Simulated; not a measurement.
# CrB2 (P6/mmm): notebook

Aim: see how the results for CrB2 move with the level of theory and the settings. Levels: PBEsol, PBEsol+U. Tasks: projected density of states.

Everything below comes from runs of the program. Logs are shortened: lines on timing, memory, paths and dates and some standing lists are left out, and cuts for length are marked.

## 1. The crystal as given

Symmetry: P6/mmm, No. 191, hexagonal system. Conventional cell: a = 2.970 Å, b = 2.970 Å, c = 3.070 Å, α = 90.00°, β = 90.00°, γ = 120.00°. Cr (site symmetry 6/mmm) is surrounded by 12 B at 2.30 Å. B (site symmetry -6m2) is surrounded by 3 B at 1.71 Å.

## 2. Projected density of states, PBEsol, collinear spin, ferromagnetic start

Contents of input.yaml:

```yaml
crystal:
  lattice:
    - [2.97, 0.0, 0.0]
    - [-1.485, 2.5720954492, 0.0]
    - [0.0, 0.0, 3.07]
  atoms:
    - { symbol: Cr, position: [0.0, 0.0, 0.0], spin: 3.0 }
    - { symbol: B, position: [0.6666666667, 0.3333333333, 0.5] }
    - { symbol: B, position: [0.3333333333, 0.6666666667, 0.5] }
hamiltonian:
  xc: pbesol
  pseudopotentials: { kind: paw }
magnetization:
  spin_polarized: true
kpoints:
  mp_grid: { grid: [10, 10, 9] }
scf:
  occupations: { method: fermi_dirac, width: 0.05 }
  n_extra_bands: 7
output:
  forces: true
  stress: true
  eigenvalues: true
  dos: { projected: true, de: 0.05, nscf_kmesh: { grid: [15, 15, 14] } }
  write_density: true
  write_potential: true
  elf: true
  volumetric_format: npy
```

Potentials or basis: built-in PAW.

Command:

```console
> dft run input.yaml --threads 2 --pin off --max-ram 5632MiB --backend cpu --events-out ev --progress --plain --runs-dir out
```

Output:

```text
Warning: RAYON_NUM_THREADS=2 ignored (pool sized by the plan → 2); use --threads N
scf.n_extra_bands = 7 over 10 filled bands (N_el = 20.0): the run solves 17 bands
Engine: dft, aarch64-unknown-linux-gnu
Pseudopotentials: kind: paw
Pseudopotential: Cr, paw, valence charge 14, recommended cutoff 420 eV (normal), Cr.paw
Pseudopotential: B, paw, valence charge 3, recommended cutoff 420 eV (normal), B.paw
Functional definition: PBEsol
  exchange = pbesol_x
  correlation = pbesol_c
Crystal: 3 atoms, lattice volume = 23.452 Å³
Basis set: ecut = 420 eV, 443 PW (Γ), exchange–correlation on 40×40×48 points (8 copies of the dense FFT grid, shifted against one another)
Bands: 17, of which v1, the nominal top of the filled ones, is band 10 counted from 1 (9 counted from 0)
Symmetry: 24 space group operations
Space group: P6/mmm (ITA 191), of the structure as read, at distance tolerance 2.9e-5 Å
Magnetic group: BNS 191.233 (UNI 1463), of the structure as read, at distance tolerance 2.9e-5 Å
k-points: 70 of 900
Non-local potential: Cr, projectors of the file, l = 0: 3, l = 1: 2, l = 2: 3, l = 3: 1
Non-local potential: B, projectors of the file, l = 0: 2, l = 1: 2, l = 2: 1
PAW form: soft (Blöchl's): semilocal exchange-correlation on the pseudo side does not see the compensation charge
PAW frozen core: Cr, regenerated for the run's functional, and the local potential with it (the file was generated under x = pbe(κ = 0.804, μ = 0.2195149727645171), c = pbe(β = 0.06672455060314922))
PAW frozen core: B, regenerated for the run's functional, and the local potential with it (the file was generated under x = pbe(κ = 0.804, μ = 0.2195149727645171), c = pbe(β = 0.06672455060314922))
PAW one-centre angular grid: Cr, 590 points (default); XC on 64 Gauss nodes
PAW one-centre angular grid: B, 110 points (default); XC on 64 Gauss nodes
Initial density: superposition of atomic densities (chi_scale 0.1, normalization cell)
Starting moments: Σ|m| = 3 μB on 1 of 3 sites
Initial wavefunctions: pseudopotential atomic-orbital guess
Functional: x = pbesol(κ = 0.804, μ = 0.12345679012345678), c = pbesol(β = 0.046)
SCF iter   1: F=—  HF=-3661.532176 eV  |F-HF|=—  |Δ(HF+E_count)|=         —  Δρ=2.65e-1 (↑2.65e-1 ↓6.46e-2)  dr2=2.13e1  dr2_m=4.19e0  M=0.500 μB ∫|m|=0.506 μB  β_m=0.30  ethr=3.10e-3  ⟨swp⟩=4.1  Hψ=9982  notcnv=0
Mixer restart at iter 1: flushing history
preconditioner: auto → none  [metal: Δε(μ)=0.009 eV  Ē_g=11.755 eV  σ=0.050 eV  W_gap=0.05  n_scr=8 (ndim 8)  ℏωp=26.6 eV  f_vac=0.000  D(μ)=1.90/eV (n_scr^D=20)  sad-step TF]
SCF iter   2: F=—  HF=-3657.296271 eV  |F-HF|=—  |Δ(HF+E_count)|=    4.24e0  Δρ=1.31e-1 (↑1.31e-1 ↓4.65e-2)  dr2=5.86e0  dr2_m=1.22e0  M=0.811 μB ∫|m|=0.822 μB  β_m=0.44  ethr=3.10e-3  ⟨swp⟩=3.0  Hψ=6170  notcnv=0  defer=144
SCF iter   3: F=—  HF=-3655.217789 eV  |F-HF|=—  |Δ(HF+E_count)|=    2.08e0  Δρ=3.35e-2 (↑3.35e-2 ↓1.27e-2)  dr2=1.65e-1  dr2_m=4.97e-2  M=1.315 μB ∫|m|=1.390 μB  β_m=0.53  ethr=3.10e-3  ⟨swp⟩=3.2  Hψ=5486  notcnv=0  defer=142
SCF iter   4: F=—  HF=-3655.502990 eV  |F-HF|=—  |Δ(HF+E_count)|=   2.85e-1  Δρ=1.05e-2 (↑1.05e-2 ↓9.85e-3)  dr2=6.62e-2  dr2_m=4.32e-3  M=1.268 μB ∫|m|=1.358 μB  β_m=0.54  ethr=8.25e-4  ⟨swp⟩=2.0  Hψ=5562  notcnv=0  defer=164
SCF iter   5: F=—  HF=-3655.586352 eV  |F-HF|=—  |Δ(HF+E_count)|=   8.34e-2  Δρ=6.81e-3 (↑4.83e-3 ↓6.81e-3)  dr2=3.47e-3  dr2_m=6.62e-3  M=1.223 μB ∫|m|=1.307 μB  β_m=0.77  ethr=3.31e-4  ⟨swp⟩=3.0  Hψ=4406  notcnv=0  defer=166
SCF iter   6: F=—  HF=-3655.608502 eV  |F-HF|=—  |Δ(HF+E_count)|=   2.21e-2  Δρ=2.59e-3 (↑7.68e-4 ↓2.59e-3)  dr2=2.41e-3  dr2_m=2.84e-4  M=1.183 μB ∫|m|=1.265 μB  β_m=0.66  ethr=1.73e-5  ⟨swp⟩=2.3  Hψ=5030  notcnv=0  defer=168
SCF iter   7: F=—  HF=-3655.608563 eV  |F-HF|=—  |Δ(HF+E_count)|=   6.14e-5  Δρ=1.48e-3 (↑1.48e-3 ↓1.37e-3)  dr2=1.38e-5  dr2_m=4.25e-4  M=1.167 μB ∫|m|=1.244 μB  β_m=0.83  ethr=1.20e-5  ⟨swp⟩=2.4  Hψ=3280  notcnv=0  defer=168
SCF iter   8: F=—  HF=-3655.608560 eV  |F-HF|=—  |Δ(HF+E_count)|=   2.72e-6  Δρ=3.44e-4 (↑1.66e-4 ↓3.44e-4)  dr2=1.83e-5  dr2_m=9.81e-6  M=1.155 μB ∫|m|=1.230 μB  β_m=0.87  ethr=6.90e-8  ⟨swp⟩=2.0  Hψ=3863  notcnv=0  defer=168
SCF iter   9: F=—  HF=-3655.608556 eV  |F-HF|=—  |Δ(HF+E_count)|=   4.64e-6  Δρ=9.52e-5 (↑2.09e-5 ↓9.52e-5)  dr2=2.58e-6  dr2_m=4.40e-7  M=1.152 μB ∫|m|=1.225 μB  β_m=0.93  ethr=6.90e-8  ⟨swp⟩=1.7  Hψ=2851  notcnv=0  defer=168
SCF iter  10: F=—  HF=-3655.608556 eV  |F-HF|=—  |Δ(HF+E_count)|=   9.82e-8  Δρ=2.19e-5 (↑2.19e-5 ↓1.75e-5)  dr2=3.78e-7  dr2_m=2.73e-9  M=1.151 μB ∫|m|=1.224 μB  β_m=0.84  ethr=1.29e-8  ⟨swp⟩=2.1  Hψ=3267  notcnv=0  defer=168
SCF iter  11: F=—  HF=-3655.608556 eV  |F-HF|=—  |Δ(HF+E_count)|=   1.84e-8  Δρ=3.18e-6 (↑1.89e-6 ↓3.18e-6)  dr2=6.68e-9  dr2_m=2.51e-10  M=1.151 μB ∫|m|=1.224 μB  β_m=0.85  ethr=1.89e-9  ⟨swp⟩=1.9  Hψ=2712  notcnv=0  defer=168
SCF iter  12: F=-3655.608556 eV  HF=-3655.608556 eV  |F-HF|=1.61e-10  |Δ(HF+E_count)|=  2.18e-10  Δρ=6.89e-7 (↑3.69e-7 ↓6.89e-7)  dr2=1.79e-10  dr2_m=1.34e-11  M=1.151 μB ∫|m|=1.224 μB  ethr=3.34e-11  ⟨swp⟩=8.2  Hψ=12620  notcnv=0
SCF 1 converged in 12 iterations: F = -3655.608556 eV  dr2 = 1.79e-10
NSCF: frozen V_eff on 216 k-points
SCF converged after 12 iterations
Magnetization: 1.1510 μB (10.5755 up, 9.4245 down)
Absolute magnetization: 1.2239 μB (∫|ρ↑−ρ↓|, with the PAW one-centre terms)
Spin contamination: 0.0139 ħ² per cell (⟨S²⟩ above its minimum at these occupations)
Per-site moments (μB) at R_I (Å): [(1.0827412374127718, 0.9493349419585858), (-0.010570352448145663, 0.7073262485354702), (-0.010570352448145668, 0.7073262485354702)]
Free energy (F): -3655.608556 eV
Harris-Foulkes:  -3655.608556 eV  (|F-HF|=1.61e-10)
Internal energy: -3655.591685 eV  (E = F + TS)
E sigma→0 (E₀):  -3655.600120 eV
Entropy (-TS):   -0.016871 eV (-5.624 meV/atom)
Fermi energy:    16.404461 eV
--- Per-component energies (eV) ---
  E_band       = -139.296704
  E_kinetic    = 445.101344
  E_local      = -1464.865095  (includes V_loc(G=0)·N_el)
  E_nonlocal   = 103.511520
  E_hartree    = 639.344283
  E_xc         = -204.459387
  E_vxc        = -256.231225  (∫ρ·V_xc dr)
  E_paw        = -1319.060436  (= ΣΔE_a)
  E_vpaw       = -245.502850  (= ΣTr[D̂ρ^β])
  E_aug_tail   = 0.000395  (compensation charges beyond the density's cutoff)
  E_ewald      = -1855.353730
  E_core_change = 0.189421  (= ΣΔE_core)
  E_smearing   = -0.016871  (= −TS)
  E_closure    = -0.000000  (closes the sum)
  Σ components = -3655.608556   (vs F -3655.608556, Δ=0.00e0)
--- Forces (eV/Å), atoms counted from 1 ---
  atom   1  Cr    -0.00000000     0.00000000     0.00000000
  atom   2  B      0.00000000    -0.00000000     0.00000000
  atom   3  B      0.00000000     0.00000000    -0.00000000
  max |Σ_I F_I| component: 7.40e-17 eV/Å
--- Stress (GPa, compression-positive) ---
       -9.727392       0.000000      -0.000000
        0.000000      -9.727392      -0.000000
       -0.000000      -0.000000     -14.486326
  P = ⅓ Tr σ = -11.3137 GPa (-113.137 kbar)
--- Band table (eV; the first three rows and the last of 140) ---
  k-point 0 ↑: bands = ["-55.9351", "-27.4561", "-27.3193", "-27.3193", "1.6622", "12.5569", "12.5569", "12.7060", "13.6020", "15.9518", "15.9518", "18.5023", "18.5023", "21.6128", "21.6128", "23.6491", "24.3380"]
  k-point 1 ↑: bands = ["-55.9343", "-27.4677", "-27.3183", "-27.3183", "1.8328", "11.7198", "12.6917", "12.6917", "14.2234", "15.6972", "15.6972", "18.2629", "18.2629", "22.0867", "22.0867", "23.5541", "25.0768"]
  k-point 2 ↑: bands = ["-55.9322", "-27.4970", "-27.3158", "-27.3158", "2.3210", "10.1733", "13.0878", "13.0878", "14.9074", "15.1645", "15.1645", "17.6076", "17.6076", "23.2366", "23.2366", "23.3359", "26.7321"]
  k-point 69 ↓: bands = ["-54.6850", "-26.3191", "-26.2853", "-26.1891", "6.7780", "7.8004", "9.7230", "11.9861", "12.4285", "17.8831", "18.5422", "18.9420", "19.3946", "19.9549", "22.3639", "27.2161", "27.5643"]
```

dos.tsv:

```text
# E-E_F[eV]	g_bin_mean(E)[states/eV]	N(E)	g_bin_mean_up(E)	g_bin_mean_dn(E)	N_up(E)	N_dn(E)
# format = dft-dos/2
# fermi_ev = 16.405573
# fermi_mp_grid = 15 15 14
# fermi_mp_shift = 0 0 0
# nscf_kmesh_grid = 15 15 14
# nscf_kmesh_shift = 0 0 0
# tetrahedron_fermi_ev = 16.409926
# g_bin_mean(E): the states in a bin one row spacing wide, centred on E, divided by that spacing. States that the method places at a single energy (under output.dos.method: tetrahedron, those of a tetrahedron whose four corners have one energy) are counted whole in the row whose bin holds that energy (on the edge of two bins, in the lower row). The sum of g_bin_mean over a run of rows, times the row spacing, is the number of states from half a spacing under the first of them to half a spacing over the last (a plain sum, not the trapezoid rule).
-72.840691	0.000000e0	0.000000e0	0.000000e0	0.000000e0	0.000000e0	0.000000e0
-72.790691	0.000000e0	0.000000e0	0.000000e0	0.000000e0	0.000000e0	0.000000e0
-72.740691	0.000000e0	0.000000e0	0.000000e0	0.000000e0	0.000000e0	0.000000e0
-72.690691	0.000000e0	0.000000e0	0.000000e0	0.000000e0	0.000000e0	0.000000e0
-72.640691	0.000000e0	0.000000e0	0.000000e0	0.000000e0	0.000000e0	0.000000e0
-72.590691	0.000000e0	0.000000e0	0.000000e0	0.000000e0	0.000000e0	0.000000e0
[... 1736 lines left out ...]
14.259309	0.000000e0	3.400000e1	0.000000e0	0.000000e0	1.700000e1	1.700000e1
14.309309	0.000000e0	3.400000e1	0.000000e0	0.000000e0	1.700000e1	1.700000e1
```

rho_z.tsv:

```text
# z_ang	rho[e/angstrom^3]	rho_spin[e/angstrom^3]
# format = dft-planar-average/11
# lattice	2.970000000	0.000000000	0.000000000
# lattice	-1.485000000	2.572095449	0.000000000
# lattice	0.000000000	0.000000000	3.070000000
# sites	3
# site	24	0.000000000	0.000000000	0.000000000
# site	5	1.485000000	0.857365150	1.535000000
# site	5	0.000000000	1.714730299	1.535000000
0.000000	2.033974e0	1.849594e-1
0.127917	1.887851e0	1.631193e-1
0.255833	1.523640e0	1.160542e-1
0.383750	1.102640e0	7.535831e-2
0.511667	7.620385e-1	5.306246e-2
0.639583	5.558544e-1	3.977925e-2
[... 16 lines left out ...]
2.814167	1.523640e0	1.160542e-1
2.942083	1.887851e0	1.631193e-1
```

Run time: 6.1 s. Hardware: 2 threads of Arm Neoverse V2, shared host; peak memory 0.32 GiB.

Results:

* Free energy: -3655.6086 eV
* Pressure: -11.3 GPa
* Band gap on the k mesh: none (metal or under the smearing width)
* Net moment: 1.15 μB per cell
* Absolute moment: 1.22 μB per cell
* Site moments: Cr +1.08; B -0.01 μB
* Density of states at the Fermi level: 2.35 states/eV per cell

Levels at points of the mesh, in eV from the Fermi level:
Spin up:
```tsv
k point	band 7	band 8	band 9	band 10	band 11	band 12	band 13	band 14	band 15	band 16
(0.00, 0.00, 0.00)	-3.85	-3.70	-2.80	-0.45	-0.45	2.10	2.10	5.21	5.21	7.24
(0.00, -0.50, 0.00)	-4.10	-4.07	-3.78	-0.83	-0.01	0.48	3.37	5.70	7.23	7.35
```
Spin down:
```csv
k point,band 7,band 8,band 9,band 10,band 11,band 12
"(0.00, 0.00, 0.00)",-3.44,-2.76,-2.59,0.37,0.37,2.71
"(0.00, -0.50, 0.00)",-4.05,-3.71,-2.91,-0.04,1.07,1.83
```

States per cell in windows of 0.5 eV (zero at the Fermi level; states under -8 eV left out):
| from (eV) | up | down | Cr 3d up | Cr 3d down | B 2p up | B 2p down | B 2s up | B 2s down |
| --- | --- | --- | --- | --- | --- | --- | --- | --- |
| -8.0 | 0.15 | 0.15 | 0.03 | 0.02 | 0.10 | 0.09 | 0.02 | 0.02 |
| -7.5 | 0.17 | 0.16 | 0.03 | 0.03 | 0.11 | 0.11 | 0.02 | 0.02 |
| -7.0 | 0.20 | 0.20 | 0.04 | 0.03 | 0.14 | 0.14 | 0.02 | 0.02 |
| -6.5 | 0.23 | 0.20 | 0.05 | 0.04 | 0.16 | 0.14 | 0.01 | 0.01 |
| -6.0 | 0.27 | 0.25 | 0.07 | 0.05 | 0.18 | 0.18 | 0.01 | 0.01 |
| -5.5 | 0.34 | 0.30 | 0.10 | 0.07 | 0.22 | 0.21 | 0.01 | 0.01 |
| -5.0 | 0.39 | 0.34 | 0.13 | 0.08 | 0.24 | 0.24 | 0.01 | 0.01 |
| -4.5 | 0.52 | 0.39 | 0.21 | 0.10 | 0.29 | 0.27 | 0.00 | 0.01 |
| -4.0 | 0.50 | 0.48 | 0.28 | 0.20 | 0.21 | 0.27 | 0.00 | 0.00 |
| -3.5 | 0.30 | 0.33 | 0.22 | 0.17 | 0.08 | 0.16 | 0.00 | 0.00 |
| -3.0 | 0.27 | 0.22 | 0.21 | 0.15 | 0.06 | 0.07 | 0.00 | 0.00 |
| -2.5 | 0.19 | 0.24 | 0.16 | 0.19 | 0.03 | 0.05 | 0.00 | 0.00 |
| -2.0 | 0.09 | 0.21 | 0.08 | 0.17 | 0.01 | 0.04 | 0.00 | 0.00 |
| -1.5 | 0.26 | 0.12 | 0.24 | 0.10 | 0.02 | 0.02 | 0.00 | 0.00 |
| -1.0 | 0.40 | 0.12 | 0.36 | 0.11 | 0.04 | 0.01 | 0.00 | 0.00 |
| -0.5 | 0.76 | 0.28 | 0.67 | 0.25 | 0.08 | 0.02 | 0.01 | 0.00 |
| 0.0 | 0.76 | 0.31 | 0.63 | 0.28 | 0.11 | 0.03 | 0.01 | 0.00 |
| 0.5 | 0.30 | 0.43 | 0.21 | 0.36 | 0.08 | 0.07 | 0.01 | 0.00 |
| 1.0 | 0.43 | 0.92 | 0.27 | 0.79 | 0.13 | 0.11 | 0.02 | 0.01 |
| 1.5 | 0.33 | 0.73 | 0.20 | 0.58 | 0.09 | 0.13 | 0.03 | 0.02 |
| 2.0 | 0.34 | 0.39 | 0.20 | 0.26 | 0.09 | 0.10 | 0.04 | 0.03 |
| 2.5 | 0.16 | 0.29 | 0.08 | 0.18 | 0.06 | 0.07 | 0.02 | 0.03 |
| 3.0 | 0.18 | 0.32 | 0.06 | 0.17 | 0.09 | 0.09 | 0.01 | 0.04 |
| 3.5 | 0.16 | 0.16 | 0.05 | 0.06 | 0.08 | 0.07 | 0.01 | 0.01 |
| 4.0 | 0.14 | 0.18 | 0.04 | 0.07 | 0.08 | 0.08 | 0.00 | 0.01 |
| 4.5 | 0.13 | 0.15 | 0.03 | 0.05 | 0.08 | 0.08 | 0.00 | 0.01 |
| 5.0 | 0.14 | 0.15 | 0.03 | 0.04 | 0.09 | 0.09 | 0.00 | 0.01 |
| 5.5 | 0.18 | 0.18 | 0.02 | 0.04 | 0.12 | 0.12 | 0.01 | 0.01 |
| 6.0 | 0.19 | 0.20 | 0.01 | 0.03 | 0.11 | 0.13 | 0.03 | 0.02 |
| 6.5 | 0.27 | 0.27 | 0.01 | 0.02 | 0.15 | 0.17 | 0.06 | 0.04 |
| 7.0 | 0.36 | 0.21 | 0.02 | 0.01 | 0.13 | 0.08 | 0.14 | 0.07 |
| 7.5 | 0.32 | 0.41 | 0.01 | 0.03 | 0.11 | 0.15 | 0.10 | 0.15 |

Caveat: a cell with one magnetic atom can't hold antiferromagnetic order, which such compounds often take; the PAW data sets come from PBE, with cores solved anew for the run's functional, which leaves a small shift of forces and pressure.

## 3. Projected density of states, PBEsol+U, collinear spin, ferromagnetic start

input.yaml: that of step 2 with these lines changed.

```diff
@@ -12,2 +12,3 @@
   pseudopotentials: { kind: paw }
+  hubbard: { sites: [{ species: Cr, l: d, u_eff: 1.0 }] }
 magnetization:
```

Potentials or basis: built-in PAW.

Command:

```console
> dft run input.yaml --threads 2 --pin off --max-ram 5632MiB --backend cpu --events-out ev --progress --plain --runs-dir out
```

Run time: 7.3 s. Hardware: 2 threads of Arm Neoverse V2, shared host; peak memory 0.36 GiB.

The run converged. Its results:

- Free energy: -3654.5494 eV
- Pressure: -4.1 GPa
- Band gap on the k mesh: none (metal or under the smearing width)
- Net moment: 1.88 μB per cell
- Absolute moment: 2.11 μB per cell
- Site moments: Cr +1.82; B -0.04 μB
- Density of states at the Fermi level: 1.79 states/eV per cell

Stress tensor (GPa, compression positive):
```
-2.14  0.00  0.00
 0.00 -2.14  0.00
 0.00  0.00 -8.15
```

Levels at points of the mesh, in eV from the Fermi level:
Spin up:
```
            k point  band 7  band 8  band 9  band 10  band 11  band 12  band 13  band 14  band 15  band 16
 (0.00, 0.00, 0.00)   -3.89   -3.89   -2.60    -0.55    -0.55     2.10     2.10     5.38     5.38     7.48
(0.00, -0.50, 0.00)   -4.09   -4.06   -3.85    -0.92    -0.30     0.16     3.59     5.78     7.34     7.53
```
Spin down:
```
            k point  band 6  band 7  band 8  band 9  band 10  band 11  band 12  band 13
 (0.00, 0.00, 0.00)   -2.99   -2.99   -2.58   -1.89     1.16     1.16     3.39     3.39
(0.00, -0.50, 0.00)  -10.09   -3.87   -3.24   -2.23     0.73     2.06     2.71     3.56
```

States per cell in windows of 1 eV (zero at the Fermi level; states under -8 eV left out):
```
from (eV)    up  down  Cr 3d up  Cr 3d down  B 2p up  B 2p down  B 2s up  B 2s down
     -8.0  0.32  0.29      0.07        0.04     0.20       0.19     0.05       0.05
     -7.0  0.42  0.37      0.10        0.06     0.28       0.26     0.03       0.04
     -6.0  0.62  0.49      0.19        0.09     0.39       0.36     0.02       0.03
     -5.0  0.93  0.67      0.41        0.13     0.49       0.50     0.01       0.02
     -4.0  0.89  0.79      0.56        0.27     0.32       0.50     0.00       0.01
     -3.0  0.42  0.44      0.32        0.24     0.09       0.20     0.00       0.00
     -2.0  0.46  0.43      0.41        0.33     0.05       0.09     0.00       0.00
     -1.0  1.41  0.22      1.24        0.19     0.15       0.03     0.01       0.00
      0.0  0.69  0.52      0.49        0.46     0.17       0.05     0.02       0.00
      1.0  0.74  0.89      0.44        0.74     0.24       0.13     0.05       0.01
      2.0  0.49  1.63      0.27        1.35     0.15       0.23     0.06       0.04
      3.0  0.33  0.70      0.10        0.44     0.18       0.18     0.01       0.07
      4.0  0.26  0.35      0.06        0.15     0.16       0.14     0.01       0.02
      5.0  0.29  0.34      0.05        0.11     0.20       0.18     0.01       0.02
      6.0  0.43  0.46      0.02        0.08     0.26       0.28     0.07       0.04
      7.0  0.68  0.57      0.03        0.05     0.26       0.26     0.24       0.16
```

Eigenvalues of the final occupation matrices:
| site | spin | trace | eigenvalues |
| --- | --- | --- | --- |
| site 1 | 1 | 3.54 | 0.54 0.54 0.76 0.76 0.95 |
| site 1 | 2 | 1.52 | 0.25 0.31 0.31 0.32 0.32 |

Caveat: the magnetic or orbital state may not be the lowest; a cell with one magnetic atom can't hold antiferromagnetic order, which such compounds often take; the PAW data sets come from PBE, with cores solved anew for the run's functional, which leaves a small shift of forces and pressure; the U is typed as a test and isn't derived for this compound. The state reached can hang on the start; a lower one may exist.

[end of part 1 of 2]
